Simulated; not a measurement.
# Molecular dynamics of Mg₇O₈, charge -2

Input:

```yaml
accuracy: low
crystal:
  lattice:
    - [0.0, 4.133, 4.133]
    - [4.133, 0.0, 4.133]
    - [4.133, 4.133, 0.0]
  atoms:
    - { symbol: Mg, position: [0.0, 0.0, 0.0] }
    - { symbol: O, position: [0.25, 0.25, 0.25] }
    - { symbol: O, position: [0.25, 0.25, 0.75] }
    - { symbol: Mg, position: [0.0, 0.5, 0.0] }
    - { symbol: O, position: [0.25, 0.75, 0.25] }
    - { symbol: Mg, position: [0.0, 0.5, 0.5] }
    - { symbol: O, position: [0.25, 0.75, 0.75] }
    - { symbol: Mg, position: [0.5, 0.0, 0.0] }
    - { symbol: O, position: [0.75, 0.25, 0.25] }
    - { symbol: Mg, position: [0.5, 0.0, 0.5] }
    - { symbol: O, position: [0.75, 0.25, 0.75] }
    - { symbol: Mg, position: [0.5, 0.5, 0.0] }
    - { symbol: O, position: [0.75, 0.75, 0.25] }
    - { symbol: Mg, position: [0.5, 0.5, 0.5] }
    - { symbol: O, position: [0.75, 0.75, 0.75] }
total_charge: -2
basis:
  ecutwfc: 420.0
kpoints:
  mp_grid: { grid: [2, 2, 2] }
hamiltonian:
  xc: pbe
scf:
  occupations: { method: fermi_dirac, width: 0.05 }
  lower_state_search: "off"
md:
  timestep: 1.5
  n_steps: 190
  ensemble: nvt_langevin
  temperature: 900.0
  initial_velocities: maxwell_boltzmann
  seed: 772008
  friction: 0.005
```

Command:

```bash
$ dft run input.yaml --threads 1 --pin off --max-ram 3072MiB --backend cpu --events-out ev --progress --plain --runs-dir out
```

It starts from an unrelaxed structure (largest force component 1.22 eV/Å).

Output, in part (step lines):

```
md step     0: t =     0.00 fs  T =   840.0 K  F+E_penalty+E_count = -18004.89038673 eV  E_kin = 1.628676 eV  (10 SCF iters)
md step     1: t =     1.50 fs  T =   863.8 K  F+E_penalty+E_count = -18004.85896914 eV  E_kin = 1.674864 eV  (7 SCF iters)
md step     2: t =     3.00 fs  T =   830.9 K  F+E_penalty+E_count = -18004.79759416 eV  E_kin = 1.611076 eV  (7 SCF iters)
md step     3: t =     4.50 fs  T =   733.0 K  F+E_penalty+E_count = -18004.71188430 eV  E_kin = 1.421179 eV  (7 SCF iters)
md step     4: t =     6.00 fs  T =   669.1 K  F+E_penalty+E_count = -18004.60758633 eV  E_kin = 1.297309 eV  (7 SCF iters)
md step     5: t =     7.50 fs  T =   604.4 K  F+E_penalty+E_count = -18004.48442213 eV  E_kin = 1.171943 eV  (5 SCF iters)
md step     6: t =     9.00 fs  T =   566.7 K  F+E_penalty+E_count = -18004.34377139 eV  E_kin = 1.098867 eV  (5 SCF iters)
md step     7: t =    10.50 fs  T =   492.0 K  F+E_penalty+E_count = -18004.19546569 eV  E_kin = 0.953851 eV  (5 SCF iters)
[... lines left out ...]
md step   189: t =   283.50 fs  T =   605.6 K  F+E_penalty+E_count = -18003.50213195 eV  E_kin = 1.174284 eV  (5 SCF iters)
md step   190: t =   285.00 fs  T =   585.8 K  F+E_penalty+E_count = -18003.47338740 eV  E_kin = 1.135826 eV  (7 SCF iters)
```

The steps, from the saved trajectory:

```json
{"time (fs)": "0.0", "T (K)": "840", "potential energy less start (eV)": "0.000"}
{"time (fs)": "9.0", "T (K)": "567", "potential energy less start (eV)": "0.547"}
{"time (fs)": "18.0", "T (K)": "271", "potential energy less start (eV)": "1.225"}
{"time (fs)": "27.0", "T (K)": "396", "potential energy less start (eV)": "0.985"}
{"time (fs)": "36.0", "T (K)": "815", "potential energy less start (eV)": "0.450"}
{"time (fs)": "45.0", "T (K)": "811", "potential energy less start (eV)": "0.594"}
{"time (fs)": "54.0", "T (K)": "541", "potential energy less start (eV)": "1.138"}
{"time (fs)": "63.0", "T (K)": "548", "potential energy less start (eV)": "1.270"}
{"time (fs)": "72.0", "T (K)": "642", "potential energy less start (eV)": "1.198"}
{"time (fs)": "81.0", "T (K)": "783", "potential energy less start (eV)": "1.041"}
{"time (fs)": "90.0", "T (K)": "781", "potential energy less start (eV)": "0.898"}
{"time (fs)": "99.0", "T (K)": "633", "potential energy less start (eV)": "1.181"}
{"time (fs)": "108.0", "T (K)": "534", "potential energy less start (eV)": "1.438"}
{"time (fs)": "117.0", "T (K)": "541", "potential energy less start (eV)": "1.335"}
{"time (fs)": "126.0", "T (K)": "802", "potential energy less start (eV)": "0.729"}
{"time (fs)": "135.0", "T (K)": "954", "potential energy less start (eV)": "0.642"}
{"time (fs)": "144.0", "T (K)": "763", "potential energy less start (eV)": "1.185"}
{"time (fs)": "153.0", "T (K)": "636", "potential energy less start (eV)": "1.632"}
{"time (fs)": "162.0", "T (K)": "1081", "potential energy less start (eV)": "1.086"}
{"time (fs)": "171.0", "T (K)": "994", "potential energy less start (eV)": "1.197"}
{"time (fs)": "180.0", "T (K)": "868", "potential energy less start (eV)": "1.351"}
{"time (fs)": "189.0", "T (K)": "695", "potential energy less start (eV)": "1.573"}
{"time (fs)": "198.0", "T (K)": "918", "potential energy less start (eV)": "1.202"}
{"time (fs)": "207.0", "T (K)": "1026", "potential energy less start (eV)": "0.974"}
{"time (fs)": "216.0", "T (K)": "850", "potential energy less start (eV)": "1.366"}
{"time (fs)": "225.0", "T (K)": "745", "potential energy less start (eV)": "1.615"}
{"time (fs)": "234.0", "T (K)": "712", "potential energy less start (eV)": "1.685"}
{"time (fs)": "243.0", "T (K)": "678", "potential energy less start (eV)": "1.591"}
{"time (fs)": "252.0", "T (K)": "755", "potential energy less start (eV)": "1.439"}
{"time (fs)": "261.0", "T (K)": "917", "potential energy less start (eV)": "1.088"}
{"time (fs)": "270.0", "T (K)": "824", "potential energy less start (eV)": "1.163"}
{"time (fs)": "279.0", "T (K)": "773", "potential energy less start (eV)": "1.282"}
```

All steps were run. A run of 0.28 ps of so small a system gives no equilibrium averages. Limits of this set-up: coarse k mesh, low accuracy level, charged cell in a uniform background, uncorrected.

Mean squared displacements from the first frame to the last, about the centre of mass: Mg 0.02 Å², O 0.02 Å².

Last frame:

```xyz
15
Lattice="0.0000 4.1330 4.1330 4.1330 0.0000 4.1330 4.1330 4.1330 0.0000" Properties=species:S:1:pos:R:3
Mg -0.028 -0.256 0.141
O 1.969 1.627 2.131
O 4.015 3.579 2.122
Mg 1.970 -0.258 2.244
O 3.965 1.847 4.315
Mg 4.072 1.655 2.248
O 6.042 3.884 4.353
Mg -0.185 1.652 2.089
O 1.934 3.661 4.291
Mg 1.833 3.783 2.048
O 4.070 5.748 4.245
Mg 1.917 1.798 4.189
O 4.052 3.647 6.432
Mg 3.940 3.854 4.274
O 6.034 5.770 6.449
```

The run took 8.4 min on 1 thread of Arm Neoverse V2 (shared host), peak memory 0.46 GiB.
